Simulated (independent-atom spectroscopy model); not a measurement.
Electron backscattering and penetration of Ca₆Cu₂Sn₇

Material: Ca₆Cu₂Sn₇, density 4.954 g/cm³ (from a cell in the Crystallography Open Database). Monte Carlo simulation with 6000 electron tracks, free-atom Dirac elastic cross sections and the Joy-Luo stopping power; no straggling, secondaries or channelling.

Beam tilt 0° from the normal.

```
beam (keV)  backscatter coefficient  mean exit energy / beam energy  depth holding 99 % of tracks (nm)  median deposition depth (nm)  radius holding 90 % of exits (nm)
         5                     0.35                            0.71                                210                            63                                110
        15                     0.36                            0.72                               1200                           350                                630
        20                     0.36                            0.72                               1900                           570                               1000
```

Run: 1.1 s of CPU time on 1 thread of Intel(R) Xeon(R) Processor @ 2.60GHz (shared host), peak memory 0.87 GiB.
